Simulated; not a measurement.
**CoSi2: how the settings move a single-point run**

How sensitive is a single-point run of CoSi2 to its settings? A reference run comes first, then one run with altered input.

The COD entry's cell or inner coordinates are ideal or old and differ from later refinements, so a difference from it is no clean test against experiment.

Program: an electronic-structure code. Level of theory: reference: DFT, PBE, PAW with the program's default frozen-core files, scalar-relativistic. These are calculated values, not measurements.

**1. The system as given**

It takes space group Fm-3m (No. 225, cubic). The conventional cell has a = 5.356 Å, b = 5.356 Å, c = 5.356 Å, α = 90.00°, β = 90.00°, γ = 90.00°. Co (site symmetry m-3m) is surrounded by 8 Si at 2.32 Å. Si (site symmetry -43m) has 4 Co at 2.32 Å as nearest neighbours.

Coordinates:

```
Co Si
1.0
     0.00000    2.67800    2.67800
     2.67800    0.00000    2.67800
     2.67800    2.67800    0.00000
Co Si
1 2
Direct
  0.00000 0.00000 0.00000
  0.25000 0.25000 0.25000
  0.75000 0.75000 0.75000
```

**2. Reference**

Contents of input.yaml:

```yaml
crystal:
  lattice:
    - [0.0, 2.678, 2.678]
    - [2.678, 0.0, 2.678]
    - [2.678, 2.678, 0.0]
  atoms:
    - { symbol: Co, position: [0.0, 0.0, 0.0], spin: 0.75 }
    - { symbol: Si, position: [0.25, 0.25, 0.25] }
    - { symbol: Si, position: [0.75, 0.75, 0.75] }
magnetization:
  spin_polarized: true
  initial_magnetization: 0.75
  spin_locking: { lock_magnetization: hard }
kpoints:
  mp_grid: { grid: [11, 11, 11] }
scf:
  occupations: { method: fermi_dirac, width: 0.05 }
  lower_state_search: "off"
hamiltonian:
  xc: pbe
  pseudopotentials: { kind: paw }
output:
  forces: true
  stress: true
  eigenvalues: true
```

Run with:

```bash
> dft run input.yaml --threads 2 --pin off --max-ram 6144MiB --backend cpu --events-out ev --progress --plain --runs-dir out
```

**3. Changed: xc lda, xc_grid 2**

input.yaml: that of step 2 with these lines changed.

```diff
@@ -19,3 +19,3 @@
 hamiltonian:
-  xc: pbe
+  xc: lda
   pseudopotentials: { kind: paw }
@@ -25 +25,3 @@
   eigenvalues: true
+basis:
+  xc_grid: 2
```

Before running it: what results should come out? Wanted: for each run, ending; energy change; pressure; abs. moment; force.

As calculated:

| run | ending | energy change | pressure (GPa) | abs. moment (μB) | force (eV/Å) | cycles | time |
| --- | --- | --- | --- | --- | --- | --- | --- |
| reference | converged | - | 2.3 | 0.75 | 0.00 | 11 | 1.6 s |
| 1: xc lda, xc_grid 2 | converged | not comparable | -6.5 | 0.75 | 0.00 | 10 | 1.5 s |

Residual by cycle in the longest SCF loop of each run; runs are numbered as in the table. The quantity is the density residual dr2, in eV.

| cycle | reference | run 1 |
| --- | --- | --- |
| 1 | 7.73 | 7.66 |
| 2 | 1.58 | 1.56 |
| 3 | 0.97 | 1.05 |
| 4 | 0.224 | 0.19 |
| 5 | 0.0384 | 0.0369 |
| 6 | 0.00766 | 0.00956 |
| 7 | 1.1e-4 | 1.2e-4 |
| 8 | 2.2e-5 | 3.8e-6 |
| 9 | 9.6e-7 | 3.7e-8 |
| 10 | 2.3e-8 | 1.0e-8 |
| 11 | 1.3e-10 | - |

**Reading.** After a change of functional the difference of the totals has no physical meaning; the pressure goes from 2.3 to -6.5 GPa. At this fixed cell a lower pressure means that this functional prefers a smaller volume than the reference.

**Sources of the measured values.**

The structural value is a (111) interlayer distance of 3.088 Å, from a specular synchrotron X-ray scan along the normal of a 100-monolayer epitaxial film on Si(111) [3]. The source finds it slightly smaller than in bulk and attributes the difference to strain [3], so it should not be converted into a cubic lattice parameter. Zero-point motion and thermal expansion lengthen the spacing relative to a static lattice, by roughly 0.3 % at room temperature.

Room-temperature resistivity is 16 μΩ cm for a film of about 110 nm on silicon, sputtered and annealed at 750 °C [1], and 17 μΩ cm for a 105 nm film on Si(111) [2]. Both include defect scattering, which a phonon-limited calculation omits.

Superconducting transitions, all measured resistively, depend strongly on the sample:
- about 1.6 K, the highest value in arc-melted polycrystalline bulk [2];
- 1.54 K, 105 nm film on Si(100) [2];
- 1.15 K, 7 nm film on Si(111) [2];
- 1.09 K and 0.73 K, epitaxial films of 100 and 10 monolayers on Si(111), taken at 10 % of the normal-state resistance [3].

The first two are unusually high against the 1.2–1.4 K commonly quoted for bulk. Within each source the thinner film has the lower transition, but thickness alone does not order the combined set. The thinnest films are poor tests of a bulk electron–phonon calculation.

Sources

[1] "Thermal Transport Across Metal Silicide-Silicon Interfaces: An Experimental Comparison between Epitaxial and Non-epitaxial Interfaces" (2016, arXiv:1609.01776)
[2] "Electronic conduction and superconducting properties of CoSi$_2$ films on silicon--an unconventional superconductor with technological potential" (2024, arXiv:2401.17601)
[3] "Growth, Electronic Structure and Superconductivity of Ultrathin Epitaxial CoSi2 Films" (2021, arXiv:2101.08437)

Cost: of two timed runs behind this (inputs of 3 atoms), the shorter needed 1.5 s of wall time and the longer 1.6 s, on 2 threads of Intel Xeon 6975P-C (Granite Rapids). The hosts were shared, so the times are rough. The program was a development build.
